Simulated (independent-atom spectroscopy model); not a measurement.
Calculated for a thin film: kinematic factor at the mean atomic weight, Rutherford cross section in the laboratory frame with L'Ecuyer screening, area = atoms × cross section. Energy loss, isotope splitting and nuclear resonances are left out, resolution is ideal, and atoms about as light as the ion give no peak. Conditions: 0.3 MeV ¹H ions, scattering angle 165°.

**Question.** Which composition gives this spectrum?

```
energy (keV)  relative intensity
       290.2               100.0
       291.5                41.6
```

In this model the signal per atom, relative to the largest, is 0.801 for the peak at 290.2, 1.00 for the peak at 291.5.

A. Ba₃Sn₅
B. Ba₂Sn
C. BaSn₃
D. BaSn₂

**Answer.** C. Assignments: 290.2 Sn, 291.5 Ba. Intensity over signal per atom gives Sn 100.0/0.801 ≈ 120, Ba 41.6/1.00 ≈ 42, in the ratio 3 : 1.
